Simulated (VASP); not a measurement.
**Fe: relaxation of cell and atoms with PBE**

Fe:

```xyz
2
Lattice="2.4576 0.0000 0.0000 -1.2288 2.1284 0.0000 0.0000 0.0000 3.8955" Properties=species:S:1:pos:R:3 pbc="T T T"
Fe    1.2288    0.7095    2.9216
Fe    0.0000    1.4189    0.9739
```

This isn't the form of Fe at room conditions, which is bcc.

The cell isn't the ideal one: Mn -> Fe on all its sites, in the parent's cell.

* Program: VASP 6.6.1
* Task: relaxation of cell and atoms
* Functional: PBE
* Potentials or basis: VASP PAW PBE potentials, release 64 (Fe)
* Cutoff: 600 eV
* k mesh: 18 × 18 × 12
* Occupations: gaussian, width 0.1 eV
* Spin: no spin polarisation
* Dipole correction: no
* Further INCAR settings: ALGO = Normal; EDIFF = 1e-06; IBRION = 2; EDIFFG = -0.01; NSW = 80; ISIF = 3

```json
{
 "Relaxed volume": "10.17 Å³/atom",
 "Relaxed cell": "a = 2.459 Å, b = 2.459 Å, c = 3.887 Å, α = 90.00°, β = 90.00°, γ = 120.00°",
 "Space group after relaxing (to 0.05 Å)": "P6_3/mmc (No. 194)",
 "Energy gained by relaxing": "0.1 meV/atom",
 "Ionic steps": "5",
 "Pressure after relaxing": "0.0 GPa",
 "Band gap on the k mesh": "none (metal or under the smearing width)"
}
```

Step by step:
```
step  energy change (eV)  largest force (eV/Å)  pressure (GPa)  volume (Å³)
   1              0.0000                0.0000           -0.46        20.38
   2              0.0000                0.0000            0.76        20.29
   3             -0.0002                0.0000            0.19        20.33
   4             -0.0002                0.0000           -0.10        20.35
   5             -0.0002                0.0000            0.00        20.35
```

Final structure:
```
CELL_PARAMETERS angstrom
2.45852 0.00000 0.00000
-1.22926 2.12914 0.00000
0.00000 0.00000 3.88668
ATOMIC_POSITIONS crystal
Fe 0.66667 0.33333 0.75000
Fe 0.33333 0.66667 0.25000
```

Levels at points of the mesh, in eV from the Fermi level:
```
           k point  band 5  band 6  band 7  band 8  band 9  band 10  band 11  band 12
(0.00, 0.00, 0.00)   -1.52   -1.18   -1.18   -0.84   -0.84     0.55     0.72     0.72
(0.50, 0.00, 0.00)   -1.95   -1.51   -1.06    0.82    1.05     1.08     2.69     4.85
(0.00, 0.00, 0.50)   -1.76   -1.76   -1.76   -1.76    0.33     0.33     0.33     0.33
(0.50, 0.00, 0.50)   -0.64   -0.64    0.12    0.12    0.96     0.96     2.50     2.50
```

It took 83 s on 1 thread of Intel(R) Xeon(R) Platinum 8559C (Emerald Rapids), with other jobs on the host, peak memory 0.2 GiB.

Caveat: the run has no spin polarisation. Spin polarisation is off, so any magnetic state and its effect on volume and gap are missing.
